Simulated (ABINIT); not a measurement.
**GaAs: single point with PBEsol**

Crystal: GaAs.

```xyz
4
Lattice="3.9936 0.0000 0.0000 -1.9968 3.4586 0.0000 0.0000 0.0000 6.5861" Properties=species:S:1:pos:R:3 pbc="T T T"
As    1.9968    1.1529    5.7564
As    0.0000    2.3057    2.4633
Ga    1.9968    1.1529    3.2929
Ga    0.0000    2.3057    6.5860
```

Measurements of this composition are mostly on another form, of space group No. 216.

```yaml
Program: ABINIT 10.8.3 (patched build)
Task: single point
Functional: PBEsol
Potentials_or_basis: PseudoDojo NC SR PBEsol v0.4.1 standard
Cutoff: 1034 eV
k_mesh: 6 × 6 × 3
Occupations: fermi-dirac, width 0.05 eV
Spin: no spin polarisation
```

The pressure is -1.2 GPa and the largest force is 0.010 eV/Å. The band gap on the k mesh is 0.39 eV, direct and the valence electrons inside the program's atomic spheres are As 12.38; Ga 10.80.

Forces in eV/Å, atoms in the order of the input:
```
As   0.000  0.000 -0.010
As   0.000  0.000 -0.010
Ga   0.000  0.000  0.010
Ga   0.000  0.000  0.010
```

Stress tensor (GPa, compression positive):
```
-1.17  0.00  0.00
 0.00 -1.17  0.00
 0.00  0.00 -1.34
```

Levels at points of the mesh, in eV from the valence-band top:
| k point | band 25 | band 26 | band 27 | band 28 | band 29 | band 30 | band 31 | band 32 |
| --- | --- | --- | --- | --- | --- | --- | --- | --- |
| (0.00, 0.00, 0.00) | -1.25 | -0.19 | 0.00 | 0.00 | 0.39 | 0.63 | 3.45 | 3.45 |
| (0.50, 0.00, 0.00) | -4.15 | -2.73 | -2.45 | -1.23 | 1.23 | 2.23 | 3.71 | 4.51 |

It took 3.8 min on 1 thread of Intel(R) Xeon(R) Platinum 8375C CPU @ 2.90GHz (Ice Lake), on a shared host, peak memory 0.14 GiB.

A hybrid or GW would open this gap; PBEsol tends to underestimate it.
